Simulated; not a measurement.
B interstitial in Te2W

These are results of an electronic-structure code, DFT PBE+D3(BJ), scalar-relativistic, plane waves, PAW, not measurements. Settings: 420 eV cutoff, 2×2×2 k-mesh, Gaussian smearing of 0.01 eV, collinear spin in charge 0, +2 alone.

Host crystal, relaxed:

```cif
data_structure
_symmetry_space_group_name_H-M 'P 1'
_symmetry_Int_Tables_number 1
_cell_length_a 3.4999
_cell_length_b 3.4999
_cell_length_c 13.7428
_cell_angle_alpha 90.000
_cell_angle_beta 90.000
_cell_angle_gamma 120.000
_cell_volume 145.79
loop_
_atom_site_label
_atom_site_type_symbol
_atom_site_fract_x
_atom_site_fract_y
_atom_site_fract_z
_atom_site_occupancy
Te1 Te 0.33333 0.66667 0.88284 1
Te2 Te 0.66667 0.33333 0.11716 1
Te3 Te 0.66667 0.33333 0.38284 1
Te4 Te 0.33333 0.66667 0.61716 1
W1 W 0.33333 0.66667 0.25000 1
W2 W 0.66667 0.33333 0.75000 1
```

Supercell of 42 atoms, rows in host cell vectors: -1 -3 0; 3 2 0; 0 0 1. Atoms relax at the host's cell, keeping the symmetry that the supercell leaves at the site. The cell is small, so energies carry finite-size errors of tenths of an eV. The host's Kohn–Sham gap is 0.69 eV. Atoms are taken from and returned to the elements' standard states. Charged cells are corrected for image charges with the computed static dielectric tensor (mean 17.6) and aligned with the host's potential at far atoms (alignment terms reach 0.28 eV; the program doubts the alignment in some charges, where it is up to 0.28 eV). No band-filling term is added, and the Fermi level counts from the host's valence band top.

Spin-orbit coupling is left out, which matters for the bands and energies of heavy elements. Starting moments were lost in some runs.

Defect: B interstitial at (0.000, 0.000, 0.000) of the host cell.

Task: What is the formation energy of the neutral defect?

Result: 4.28 eV.

Task: Does the neutral defect carry a moment, and how do its surroundings relax?

Result: It adds no moment. The nearest neighbours before are 6 Te at 2.58 Å; after relaxation the atoms near the site are 6 Te at 2.55 Å; the largest move is 0.04 Å.

Task: Charges +3, +2, +1, 0 were computed. Which is stable where in the gap?

Result: Among the charges computed the stable one is +2 at the valence band top, changing to +1 at 0.00 eV, changing to 0 at 0.65 eV. In charge +3 the extra carrier would gain by moving to a band edge of the host, so it isn't bound in the gap. In charge +2, 0 the cell has partly filled bands: a level of the defect may be part filled, the carrier may sit in the host's bands, or levels may cross between the k points, so transitions that involve it are doubtful. Without the alignment that the program doubts, the level (+2/+1) would lie at -0.04 eV, outside the gap, so these runs don't decide whether the defect changes charge there. Other sites of the defect weren't tried. Levels between neighbouring charges: (+3/+2) -0.20 eV, (+2/+1) 0.00 eV, (+1/0) 0.65 eV.

Wall times, where recorded: PBE+D3(BJ) single point (42 atoms), 31 s on 4 threads of Arm Neoverse V2; PBE+D3(BJ) relaxation (4 runs, 43 atoms), 2.6 to 6.8 min each on 4 threads of Intel Xeon Platinum 8488C (Sapphire Rapids). Launch command: `dft run input.yaml --threads 4 --pin off --max-ram 10240MiB --backend cpu --events-out ev --progress --plain --runs-dir out`. This isn't a like-for-like benchmark. The machines were shared with other jobs. The program was a development build.
